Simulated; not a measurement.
A run of the program is set up as follows.

input.yaml

```yaml
crystal:
  lattice:
    - [0.0, 2.8699375197, 2.8699375197]
    - [2.8699375197, 0.0, 2.8699375197]
    - [2.8699375197, 2.8699375197, 0.0]
  atoms:
    - { symbol: Gd, position: [0.015251, -0.008585, -0.003714], spin: 7.0 }
    - { symbol: P, position: [0.503869, 0.481647, 0.502039] }
hamiltonian:
  xc: pbesol
  pseudopotentials: { kind: paw }
magnetization:
  spin_polarized: true
kpoints:
  mp_grid: { grid: [8, 8, 8] }
scf:
  occupations: { method: fermi_dirac, width: 0.05 }
output:
  forces: true
  stress: true
  eigenvalues: true
  write_density: true
  write_potential: true
  elf: true
  volumetric_format: npy
```

Potentials or basis: built-in PAW.

The run is started by

```sh
$ dft run input.yaml --threads 2 --pin off --max-ram 5632MiB --backend cpu --events-out ev --progress --plain --runs-dir out
```

Predict the absolute moment.

7.13 μB per cell.

Estimate the band gap on the k mesh.

none (metal or under the smearing width).

What does it give for the largest force?

0.273 eV/Å.

Forces on the atoms (eV/Å):
```
Gd  -0.048 -0.068 -0.259
P    0.048  0.068  0.259
```

Caveat: spin-orbit coupling is left out, which moves the levels of the heavy elements; a cell with one magnetic atom can't hold antiferromagnetic order, which such compounds often take; without U or exact exchange the f levels are misplaced, which can shift volumes; the PAW data sets come from PBE, with cores solved anew for the run's functional, which leaves a small shift of forces and pressure. The state reached can hang on the start; a lower one may exist.

Run time: the PBEsol single point behind this (2 atoms in its input) took 45 s (wall time) on 2 threads of Arm Neoverse V1, with a peak memory of 0.73 GiB. The host was shared, and the program was a development build.
